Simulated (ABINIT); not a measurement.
Crystal: ScS.

```xyz
2
Lattice="0.0000 2.5830 2.5830 2.5830 0.0000 2.5830 2.5830 2.5830 0.0000" Properties=species:S:1:pos:R:3 pbc="T T T"
Sc    2.5830    2.5830    2.5830
S     0.0000    0.0000    0.0000
```

Base run:

* Program: ABINIT 10.8.3 (patched build)
* Functional: HCTH407
* Potentials or basis: JTH PAW PBE v2.0
* Cutoff: 544 eV
* k mesh: 9 × 9 × 9
* Occupations: fermi-dirac, width 0.05 eV
* Spin: no spin polarisation

Its results: band gap on the k mesh none (metal or under the smearing width); pressure 4.5 GPa.

Task: After a change of settings the same cell gave: band gap on the k mesh none (metal or under the smearing width); pressure 3.7 GPa. Which change was it?
A. functional from HCTH407 to PBEsol; potentials or basis from JTH PAW PBE v2.0 to PseudoDojo NC SR PBEsol v0.4.1 standard; cutoff from 544 eV to 1061 eV
B. functional from HCTH407 to LDA; potentials or basis from JTH PAW PBE v2.0 to PseudoDojo NC SR LDA v0.4 stringent; cutoff from 544 eV to 1061 eV
C. functional from HCTH407 to LDA; potentials or basis from JTH PAW PBE v2.0 to PseudoDojo NC SR LDA v0.4.1 standard; cutoff from 544 eV to 1061 eV
D. functional from HCTH407 to BP86

Result: D.

Caveats: the PAW data sets were made with another functional, which shifts forces and pressure a little.

Runs at the PBE level aren't shown here.

Time and hardware: 8 timed runs behind this (inputs of 2 atoms) took 13 s to 2.7 min of wall time each (median 77 s), on one thread of Arm Neoverse V1 or Arm Neoverse V2. For example: PBEsol single point, 13 s; BP86 band structure, 53 s; HCTH407 band structure, 79 s; PBEsol band structure, 2.5 min; LDA band structure (2 runs), 2.5 to 2.7 min each. This isn't a like-for-like benchmark. The hosts were shared, so the times are rough.
